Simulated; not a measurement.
**Rb3Sr: a fit and a missing row**

Rb3Sr, Fm-3m, a = 10.881 Å. The structure is a Materials Project entry; whether it is the stable form wasn't checked. The program: PBE, PAW, 420 eV, Γ-centred 8×8×8 mesh on 4 atoms, Gaussian smearing 0.10 eV; no spin polarisation. Symmetry fixes shape and atoms, so the cell is only scaled; pressure is positive in compression.

```tsv
V (Å³/atom)	P (GPa)
70.846	0.60
73.262	0.41
75.677	0.24
78.092	0.10
80.507	-0.03
82.923	-0.14
85.338	?
88.558	-0.34
```

Q: Take V0 = 80.507 Å³/atom, count pressures from its P0 = -0.03 GPa, fit the third-order Birch–Murnaghan form to the other rows, and predict the missing pressure.

A: With the Eulerian strain f = ½[(V0/V)^(2/3) − 1] and y = (P − P0)/[3f(1 + 2f)^(5/2)], the form is the line y = B0 + 1.5 B0 (B0′ − 4) f. Rows (f, y): 0.04448, 3.82; 0.03244, 3.86; 0.02105, 3.86; 0.01026, 4.01; -0.00976, 3.95; -0.03078, 3.94. Means f = 0.01128, y = 3.9067; Σ(Δf)² = 0.003858, ΣΔfΔy = -0.006740; the slope is their ratio. y = 3.926 − 1.747 f GPa, so B0 = 3.9 GPa and B0′ = 4 + 2 × (-1.747)/(3 × 3.926) = 3.70. At V = 85.338, f = -0.01905, y = 3.959 and P = -0.24 GPa. The run gave -0.23 GPa, so the fit is 0.01 GPa too low, a small miss on the scale of the series.

Wall time of the runs with 4 atoms in the input, where recorded: PBE single point (7 runs), 13 to 19 s each; PBE cell relaxation, 34 s. They ran on one thread (processor not recorded). This isn't a like-for-like benchmark. The program was a development build.
